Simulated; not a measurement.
## LiO: single point with HSE06 form with a typed share of exact exchange

Crystal: LiO.

```xyz
2
Lattice="2.5381 0.0000 0.0000 0.0000 2.5381 0.0000 0.0000 0.0000 2.5381" Properties=species:S:1:pos:R:3 pbc="T T T"
Li    1.2420    1.3932    1.1893
O     0.0270    2.4140    0.0797
```

The cell comes from a database or a generator and needn't be the stable form of this composition.

The cell isn't the ideal one: atom 1 moved 0.30 Å.

| Item | Value |
| --- | --- |
| Program | unnamed code |
| Task | single point |
| Functional | HSE06 form with a typed share of exact exchange |
| Potentials or basis | built-in PAW |
| Cutoff | 420 eV (not typed: the program's choice for these potentials) |
| k mesh | 5 × 5 × 5 |
| Occupations | fermi-dirac, width 0.05 eV |
| Spin | no spin polarisation |

```json
{
 "Pressure": "-11.2 GPa",
 "Largest force": "0.402 eV/Å",
 "Band gap on the k mesh": "none (metal or under the smearing width)"
}
```

Forces on the atoms (eV/Å):
```
Li   0.130 -0.297  0.238
O   -0.130  0.297 -0.238
```

Stress tensor (GPa, compression positive):
```
  0.19  -0.95   0.69
 -0.95 -17.19   0.66
  0.69   0.66 -16.64
```

Levels at points of the mesh, in eV from the Fermi level:
```tsv
k point	band 1	band 2	band 3	band 4	band 5	band 6	band 7	band 8	band 9
(0.00, 0.00, 0.00)	-49.03	-21.89	-1.05	-0.47	0.58	11.12	19.35	19.80	24.78
```

It took 84 s on 2 threads of AMD EPYC (Zen 3), with other jobs on the host, peak memory 0.57 GiB.

Caveat: the k mesh is coarse (spacing up to 0.50 Å⁻¹), so the values aren't converged, least of all with exact exchange; the pressure holds a Pulay correction of +0.4 GPa for the finite cutoff; an odd number of electrons without spin polarisation forces a metal; a magnetic or distorted state may lie lower; the PAW data sets come from PBE, with cores solved anew for the run's functional, which leaves a small shift of forces and pressure; the thresholds are loose for stress.
